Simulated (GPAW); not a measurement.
CaF2:

```
Ca F
1.0
     3.74957    0.00000    0.00000
     0.00000    3.74957    0.00000
     0.00000    0.00000    3.02289
Ca F
1 2
Direct
  0.00000 0.00000 0.50000
  0.50000 0.00000 0.00000
  0.00000 0.50000 0.00000
```

The cell comes from a database or a generator and needn't be the stable form of this composition.

Base run:

```yaml
Program: GPAW 26.7.0
Functional: r2SCAN
Potentials_or_basis: GPAW PAW data sets (gpaw-data 1.2.1)
Cutoff: 800 eV
Basis: pw
k_mesh: 6 × 6 × 7
Occupations: fermi-dirac, width 0.05 eV
Spin: no spin polarisation
```

Its results: band gap on the k mesh 5.82 eV, indirect (least direct gap 6.41 eV); pressure -4.6 GPa.

Task: After a change of settings the same cell gave: band gap on the k mesh 5.06 eV, indirect (least direct gap 5.66 eV); pressure -5.0 GPa. Which change was it?
A. functional from r2SCAN to LDA; potentials or basis from GPAW PAW data sets (gpaw-data 1.2.1) to the program's PAW data sets (release 1.2.1) made for this functional
B. functional from r2SCAN to PBEsol; potentials or basis from GPAW PAW data sets (gpaw-data 1.2.1) to PAW data sets generated in the run's folder for this functional
C. functional from r2SCAN to PBE

Result: B.

Caveats: the PAW data sets were made with another functional, which shifts forces and pressure a little (some runs).

Run times: 5 timed runs behind this (inputs of 3 atoms) needed 2.3 to 7.2 min of wall time each (median 2.9 min), on one thread of Intel Xeon at 2.5 GHz (Skylake/Cascade Lake). Among them: PBE band structure, 2.3 min; PBEsol band structure, 2.3 min; LDA band structure, 2.9 min; r2SCAN band structure, 6.5 min. This isn't a like-for-like benchmark. The hosts were shared with other jobs.
